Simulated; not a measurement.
## Squeezing CsH

```yaml
crystal:
  lattice:
    - [3.81841, 0.00000, 0.00000]
    - [0.00000, 3.81841, 0.00000]
    - [0.00000, 0.00000, 3.81841]
  atoms:
    - { symbol: Cs, position: [0.00000, 0.00000, 0.00000] }
    - { symbol: H, position: [0.50000, 0.50000, 0.50000] }
```

The base volume is that of a database entry, so it needn't be at zero pressure; the structure needn't be the stable phase, at rest or compressed.

Its volume is scaled at fixed shape and fractional positions.

Level of theory: DFT with PBEsol, scalar-relativistic, in the program; a Γ-centred 7×7×7 k mesh, Fermi–Dirac smearing of 0.03 eV, no spin polarisation. LAPW: all electrons, basis error target 1 meV/atom; PAW: frozen-core files, cutoff 420 eV; crystal datasets: all electrons, by PAW datasets that the program makes for each cell.

Energies are extrapolated to zero smearing and count from the unscaled cell; pressure is positive in compression; gaps take the mesh and a band path. No temperature or zero-point motion is included.

Spin–orbit coupling is left out, which matters for the heavy atoms. The PAW files were made under PBE.

```json
{"V/V0": "1.00", "V (Å³/atom)": "27.84", "P LAPW (GPa)": "-0.92", "ΔE LAPW (eV/atom)": "0.000", "P PAW − LAPW (GPa)": "0.00", "ΔE PAW − LAPW (meV/atom)": "0.0", "gap (eV)": "2.45"}
{"V/V0": "0.90", "V (Å³/atom)": "25.05", "P LAPW (GPa)": "?", "ΔE LAPW (eV/atom)": "-0.005", "P PAW − LAPW (GPa)": "0.00", "ΔE PAW − LAPW (meV/atom)": "0.0", "gap (eV)": "2.53"}
{"V/V0": "0.75", "V (Å³/atom)": "20.88", "P LAPW (GPa)": "?", "ΔE LAPW (eV/atom)": "0.059", "P PAW − LAPW (GPa)": "0.00", "ΔE PAW − LAPW (meV/atom)": "0.0", "gap (eV)": "2.11"}
{"V/V0": "0.60", "V (Å³/atom)": "16.70", "P LAPW (GPa)": "18.48", "ΔE LAPW (eV/atom)": "0.337", "P PAW − LAPW (GPa)": "-0.01", "ΔE PAW − LAPW (meV/atom)": "0.0", "gap (eV)": "1.28"}
```

(1) Give the missing entry: row "0.90", column "P LAPW (GPa)".

(2) Give the missing entry: row "0.75", column "P LAPW (GPa)".

(3) At the smallest volume, how far do crystal datasets lie from LAPW in pressure?

Results:

(1) 0.48.

(2) 5.21.

(3) crystal datasets: 0.00 GPa, on a LAPW pressure of 18.48 GPa.

Cost: 9 timed runs behind this (inputs of 2 atoms) took 2.1 to 5.6 s of wall time each (median 2.4 s), on one thread of Intel Xeon Platinum 8488C (Sapphire Rapids). Launch command: `dft run input.yaml --threads 1 --pin off --max-ram 2048MiB --backend cpu --events-out ev --progress --plain --runs-dir out`. The hosts were shared, and the program was a development build.
